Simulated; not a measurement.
The system is AgAu.

```
Au Ag
1.0
     1.45759    0.84154    4.73064
    -1.45759    0.84154    4.73064
     0.00000   -1.68308    4.73064
Au Ag
1 1
Direct
  0.50000 0.50000 0.50000
  0.00000 0.00000 0.00000
```

The cell comes from a database or a generator and needn't be the stable form of this composition.

Base run:

| Property | Result |
| --- | --- |
| Program | unnamed code |
| Functional | PBEsol |
| Potentials or basis | built-in PAW |
| Cutoff | 420 eV |
| Density cutoff | 1680 eV |
| k mesh | 11 × 11 × 11 |
| Occupations | fermi-dirac, width 0.05 eV |
| Spin | no spin polarisation |

Its results: band gap on the k mesh none (metal or under the smearing width); pressure -4.7 GPa.

Q: After a change of settings the same cell gave: band gap on the k mesh none (metal or under the smearing width); pressure -5.6 GPa. Which change was it?
A. functional from PBEsol to r2SCAN; cutoff from 420 eV to 500 eV; density cutoff from 1680 eV to 2000 eV; k mesh from 11 × 11 × 11 to 6 × 6 × 6
B. k mesh from 11 × 11 × 11 to 6 × 6 × 6
C. spin from no spin polarisation to spin-orbit coupling, no magnetisation; potential files from those of the base run to others of the same set
D. functional from PBEsol to LDA; k mesh from 11 × 11 × 11 to 6 × 6 × 6

A: C.

Caveats: the PAW data sets come from PBE, with cores solved anew for the run's functional, which leaves a small shift of forces and pressure.

Not every run made on this cell is shown here.

Cost: 8 timed runs behind this (inputs of 2 atoms) needed 4.1 to 99 s of wall time each (median 39 s), on 2 threads of Intel Xeon at 2.5 GHz (Skylake/Cascade Lake). For example: PBEsol band structure, 12 s; PBEsol band structure with spin-orbit coupling, 77 s. Each time covers all that its run computed. The hosts were shared with other jobs. The program was a development build.
